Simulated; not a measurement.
Here is a calculation.

The input input.yaml:

```yaml
crystal:
  lattice:
    - [3.4333277683, 0.0, 0.0]
    - [-1.7166638842, 2.9733490669, 0.0]
    - [0.0, 0.0, 6.39995]
  atoms:
    - { symbol: Ta, position: [0.0, 0.0, 0.010597] }
    - { symbol: Se, position: [0.6666666667, 0.3333333333, 0.743908] }
    - { symbol: S, position: [0.3333333333, 0.6666666667, 0.245495] }
hamiltonian:
  xc: pbesol
  pseudopotentials: { kind: paw }
kpoints:
  mp_grid: { grid: [9, 9, 4] }
scf:
  occupations: { method: fermi_dirac, width: 0.05 }
output:
  forces: true
  stress: true
  eigenvalues: true
relax:
  f_tol: 0.01
  max_steps: 40
  cell: { stress_tol: 0.05, p_target: 10.0 }
```

Potentials or basis: built-in PAW.

Run with:

```console
$ dft run input.yaml --threads 2 --pin off --max-ram 5632MiB --backend cpu --events-out ev --progress --plain --runs-dir out
```

Q: Estimate the band gap on the k mesh.

A: None (metal or under the smearing width).

Q: What does it give for the relaxed cell?

A: a = 3.267 Å, b = 3.267 Å, c = 5.595 Å, α = 90.00°, β = 90.00°, γ = 120.00°.

Q: Estimate the relaxed volume.

A: 17.24 Å³/atom.

Q: Predict the space group after relaxing (to 0.05 Å).

A: P3m1 (No. 156).

Final structure:
```cif
data_structure
_symmetry_space_group_name_H-M 'P 1'
_symmetry_Int_Tables_number 1
_cell_length_a 3.2668
_cell_length_b 3.2668
_cell_length_c 5.5952
_cell_angle_alpha 90.000
_cell_angle_beta 90.000
_cell_angle_gamma 120.000
_cell_volume 51.71
loop_
_atom_site_label
_atom_site_type_symbol
_atom_site_fract_x
_atom_site_fract_y
_atom_site_fract_z
_atom_site_occupancy
Ta1 Ta 0.00000 0.00000 0.01086 1
Se1 Se 0.66667 0.33333 0.70484 1
S1 S 0.33333 0.66667 0.28430 1
```

Caveat: the volume moved by over 15 %; this functional lacks dispersion, which binds the layers, so the pressure and a relaxed spacing across them are unreliable; the PAW data sets come from PBE, with cores solved anew for the run's functional, which leaves a small shift of forces and pressure. Spin-orbit coupling is left out, which matters for the levels of Ta.

Cost: the PBEsol cell relaxation behind this (3 atoms in its input) took 33 s of wall time on 2 threads of Arm Neoverse V1, with a peak memory of 0.41 GiB. The host was shared, so the time is rough. The program was a development build.
